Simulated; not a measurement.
## Computed properties of TlAgI2 (I4/mcm)

All numbers come from an electronic-structure code. Calculated for a static, non-magnetic cell.

Structure: TlAgI2 (started from an entry of an open crystallographic database), at its r2SCAN+rVV10 minimum. It is tetragonal, I4/mcm (No. 140); a = 8.278 Å, c = 7.681 Å in the conventional setting, 32.90 Å³ an atom. Tl is surrounded by 8 I at 3.59 Å; Ag is surrounded by 4 I at 2.87 Å; I is surrounded by 2 Ag at 2.87 Å and 4 Tl at 3.59 Å.

Band edges at fixed r2SCAN+rVV10 geometry:

| level | k mesh | gap (eV) | kind | edges | least direct gap (eV) |
| --- | --- | --- | --- | --- | --- |
| PBE | 4×4×4 | 1.43 | direct | M | 1.43 |
| PBE+SOC | 4×4×4 | 1.15 | direct | M | 1.15 |
| r2SCAN | 4×4×4 | 1.81 | direct | M | 1.81 |
| HSE06 | 4×4×4 | 2.03 | direct | M | 2.03 |
| PBE0 | 4×4×4 | 2.65 | direct | M | 2.65 |

PBE: smearing of 0.02 eV; the others have fixed occupations.
Wave cutoffs: 420 eV, 500 eV (r2SCAN).

The HSE06 gap is direct at M: 2.03 eV. Spin-orbit coupling changes the PBE gap by -0.29 eV, to 1.15 eV.

r2SCAN covers 63 % of the step from PBE to HSE06. For gaps to 0.1 eV, spin-orbit coupling (up to 0.29 eV here) has to be included. Among these functionals the gap stays direct.

Only the levels marked +SOC include spin-orbit coupling.

Cost: 7 timed runs behind this (inputs of 8 atoms) took 16 s to 2.5 min of wall time each (median 27 s), on 2 threads of AMD EPYC 7R13 (Zen 3), plus one NVIDIA H100 GPU for 3 of the runs. The hosts were shared with other jobs. The program was a development build.
